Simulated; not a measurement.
Starting structure of a cell relaxation (symmetry kept):

```
Ca Mg Bi
1.0
     4.78989    0.00000    0.00000
    -2.39494    4.14816    0.00000
     0.00000    0.00000    7.73074
Ca Mg Bi
1 2 2
Cartesian
  0.0000 0.0000 0.0000
  0.0000 2.7654 4.8546
  2.3949 1.3827 2.8761
  0.0000 2.7654 1.8515
  2.3949 1.3827 5.8793
```

Level of theory: DFT LDA, scalar-relativistic, plane waves, PAW.

Cutoff 420 eV; k points 9×9×6 on the computed 5-atom cell (Γ-centred); Gaussian smearing, width 0.02 eV; no spin polarisation.

Task: What does it relax to?

Result: The volume falls by 2.33 Å³/atom to 28.39 Å³/atom, and the energy falls by 21.7 meV/atom. Final structure:
```xyz
5
Lattice="4.6761 0.0000 0.0000 -2.3381 4.0496 0.0000 0.0000 0.0000 7.4951" Properties=species:S:1:pos:R:3 pbc="T T T"
Ca    0.0000    0.0000    0.0000
Mg    0.0000    2.6998    4.7178
Mg    2.3381    1.3499    2.7773
Bi    0.0000    2.6998    1.7734
Bi    2.3381    1.3499    5.7217
```

Spin–orbit coupling is left out, which can shift energies with elements as heavy as these.

Cost: 1 run of about 1.5 core-minutes, on Arm Neoverse V1 (shared hosts).